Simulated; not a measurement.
**BiO: the effect of functional**

The system is BiO.

```
Bi O
1.0
     1.98648    1.14689    3.10137
    -1.98648    1.14689    3.10137
     0.00000   -2.29378    3.10137
Bi O
1 1
Direct
  0.00727 0.00727 0.00727
  0.26773 0.26773 0.26773
```

The cell comes from a database or a generator and needn't be the stable form of this composition.

The cell isn't the ideal one: volume scaled by 0.98.

Alike in all runs:

| Item | Value |
| --- | --- |
| Program | unnamed code |
| Task | single point |
| Potentials or basis | all-electron LAPW, scalar-relativistic |
| Cutoff | 300 eV (chosen from the basis error) |
| Basis error allowed | 0.001 eV/atom |
| k mesh | 8 × 8 × 8 |
| Occupations | fermi-dirac, width 0.05 eV |
| Spin | no spin polarisation |

```csv
functional,pressure (GPa),largest force (eV/Å)
LDA,?,?
PBEsol,-1.3,0.03
r2SCAN,-0.3,0.03
```

Question: What does the run with functional LDA give?

Answer: Pressure -3.5 GPa; largest force 0.04 eV/Å.

Caveats: an odd number of electrons without spin polarisation forces a metal; a magnetic or distorted state may lie lower.

The runs don't all hold the same shells in valence.

Wall times with 2 atoms in the input: LDA single point, 71 s; PBEsol single point, 80 s; r2SCAN single point, 88 s. They ran on one thread of Arm Neoverse N1. The times give a sense of scale, and aren't a controlled comparison. The hosts were shared, so the times are rough. The program was a development build.
